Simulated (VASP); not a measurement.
Set up this calculation in VASP 6.6.1, as the native input.

| Quantity | Value |
| --- | --- |
| Task | single point |
| Functional | PBE |
| Potentials or basis | VASP PAW PBE potentials, release 64 (La, O) |
| Cutoff | 520 eV |
| k mesh | 9 × 9 × 9 |
| Occupations | fermi-dirac, width 0.05 eV |
| Spin | no spin polarisation |
| Further INCAR settings | ALGO = Normal; EDIFF = 1e-07; NBANDS = 16 |

The structure of LaO lies in POSCAR:

```
LaO
1.0
    0.0000000000      2.5710585200      2.5710585200
    2.5710585200      0.0000000000      2.5710585200
    2.5710585200      2.5710585200      0.0000000000
La O
1 1
Direct
   -0.0135350000     -0.0074300000      0.0062080000
    0.5013470000      0.4950470000      0.5075570000
```

The cell comes from a database or a generator and needn't be the stable form of this composition.

The cell isn't the ideal one: atoms moved at random, drawn with an rms of 0.05 Å.

These files were run (other wordings do the same):

INCAR

```
SYSTEM = LaO
PREC = Accurate
ENCUT = 520
EDIFF = 1E-7
ISMEAR = -1
SIGMA = 0.05
LREAL = .FALSE.
LASPH = .TRUE.
NELM = 80
ALGO = Normal
ISIF = 2
LWAVE = .FALSE.
LCHARG = .FALSE.
GGA = PE
NBANDS = 16
```

KPOINTS

```
Automatic mesh
0
G
  9 9 9
  0 0 0
```

Potentials or basis: VASP PAW PBE potentials, release 64 (La, O).

Run with:

```sh
$ cat potpaw_PBE.64/La/POTCAR potpaw_PBE.64/O/POTCAR > POTCAR
$ mpirun -np 1 vasp_std > vasp.out
```

Results of the run:

```yaml
Pressure: 1.4 GPa
Largest_force: 0.357 eV/Å
Band_gap_on_the_k_mesh: none (metal or under the smearing width)
```

Caveat: an odd number of electrons without spin polarisation forces a metal; a magnetic or distorted state may lie lower.

Wall time 5.3 min on 1 thread of Intel(R) Xeon(R) Platinum 8375C CPU @ 2.90GHz (Ice Lake) (shared host), peak memory 0.36 GiB.
